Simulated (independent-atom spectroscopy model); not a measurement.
# Data sheet for LaCuSe₂ from an independent-atom model

Density 6.487 g/cm³ (from a cell in the Crystallography Open Database); formula mass 360 g/mol; mass fractions La 38.5 %, Cu 17.6 %, Se 43.8 %.

**Microprobe k-ratios.** k-ratios are calculated against notional pure-element standards by Monte Carlo with 8000 tracks; absorption is included, secondary fluorescence is not, and H to Be give no line.

Beam 20 keV at normal incidence, take-off angle 40°.

```tsv
line	mass share (%)	k-ratio	k / mass fraction	escaping fraction	mean depth (nm)
La Lα	38.5	0.361	0.94	0.89	390
Cu Kα	17.6	0.185	1.05	0.94	340
Se Lα	43.8	0.208	0.47	0.30	460
```

**Electron backscattering and penetration.** Monte Carlo simulation with 6000 electron tracks, free-atom Dirac elastic cross sections and the Joy-Luo stopping power; no straggling, secondaries or channelling.

Beam tilt 60° from the normal.

```csv
beam (keV),backscatter coefficient,mean exit energy / beam energy,depth holding 99 % of tracks (nm),median deposition depth (nm),radius holding 90 % of exits (nm)
3,0.53,0.75,70,16,42
20,0.56,0.80,1300,340,780
25,0.55,0.80,1900,520,1100
```

Of two timed runs behind this (inputs of 16 atoms), the shorter took 1 s of wall time and the longer 1.4 s, on one thread of Intel Xeon at 2.6 GHz (Ice Lake). The hosts were shared, so the times are rough.
